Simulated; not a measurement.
**YNi2B2C**

The computed numbers are results of PBE with spin–orbit coupling (two-component spinors) in a plane-wave PAW code at 420 eV, Γ-centred 12×12×12 mesh, 0.05 eV Gaussian smearing. The datasets are the program's generated set soft_2.

```
CELL_PARAMETERS angstrom
-1.77076 1.77076 5.21026
1.77076 -1.77076 5.21026
1.77076 1.77076 -5.21026
ATOMIC_POSITIONS crystal
B 0.14352 0.14352 0.00000
B 0.85648 0.85648 0.00000
C 0.00000 0.00000 0.00000
Ni 0.75000 0.25000 0.50000
Ni 0.25000 0.75000 0.50000
Y 0.50000 0.50000 0.00000
```

The chain of runs began from a structure of the Materials Project database, expanded in volume; all values here are this work's own. Such entries can be computed or ordered models and not known phases.

Magnetic state: non-magnetic, site spin moments none.

Q: Which orbitals carry the states at the Fermi level, and how many states are there?

A: Within 0.1 eV of it: Ni 3d 49 %, Y 4d 19 %, B 2p 17 % (shares among the projected shells). The density of states at the Fermi level is about 3.3 states/eV per cell, averaged over 0.3 eV.

Density of states (tetrahedra, averaged over 0.5 eV; states/eV per cell of 6 atoms; energy in eV from the Fermi level; projections on Löwdin-orthogonalised atomic orbitals, summed over sites):

```
    E  total  Ni 3d  B 2p  Y 4d  C 2p  B 2s
-7.60    0.5    0.0   0.2   0.0   0.1   0.1
-7.10    0.8    0.1   0.3   0.0   0.1   0.1
-6.60    1.2    0.1   0.5   0.0   0.2   0.2
-6.10    1.6    0.2   0.7   0.1   0.3   0.2
-5.60    2.8    0.7   1.0   0.1   0.4   0.2
-5.10    3.6    1.2   1.2   0.2   0.5   0.2
-4.60    3.6    1.0   1.2   0.3   0.9   0.0
-4.10    3.3    1.4   1.1   0.2   0.5   0.1
-3.60    4.4    2.5   1.2   0.2   0.3   0.0
-3.10    5.8    4.4   0.6   0.3   0.2   0.0
-2.60    7.0    5.7   0.4   0.3   0.2   0.1
-2.10    7.0    5.9   0.3   0.3   0.4   0.0
-1.60   10.4    8.7   0.3   0.4   0.8   0.1
-1.10    2.7    1.8   0.3   0.2   0.3   0.0
-0.60    1.4    0.6   0.2   0.3   0.1   0.0
-0.10    2.5    1.2   0.4   0.5   0.1   0.1
 0.40    2.9    1.0   0.6   0.6   0.1   0.3
 0.90    1.5    0.4   0.4   0.5   0.1   0.1
 1.40    1.1    0.2   0.2   0.4   0.1   0.0
 1.90    1.4    0.3   0.3   0.4   0.2   0.1
 2.40    2.5    0.4   0.8   0.6   0.3   0.1
 2.90    1.6    0.2   0.5   0.5   0.2   0.1
 3.40    1.8    0.2   0.5   0.7   0.1   0.1
 3.90    2.4    0.2   0.4   1.5   0.1   0.1
 4.40    3.6    0.2   0.6   2.2   0.2   0.2
 4.90    3.8    0.2   0.7   2.2   0.2   0.1
 5.40    2.7    0.1   0.5   1.5   0.1   0.1
 5.90    3.8    0.1   1.0   1.6   0.3   0.2
```

The calculation's cell holds 57 valence electrons, an odd number. Without magnetic order each Kramers pair of bands takes two, so one stays part-filled and the crystal must be a metal. (Only strong correlation, outside this picture, could make a Mott insulator of it.)

The starting moments died out; a magnetic state reached from other starts isn't excluded.

Time and hardware: the run behind this (6 atoms in its input, 3 SCF iterations) took 8.7 min of wall time on 4 threads of Arm Neoverse V1, with a peak memory of 3.4 GiB. The command was `dft run input.yaml --threads 4 --pin off --max-ram 7168MiB --backend cpu --events-out ev --progress --plain --runs-dir out`. The host was shared, so the time is rough. The program was a development build.
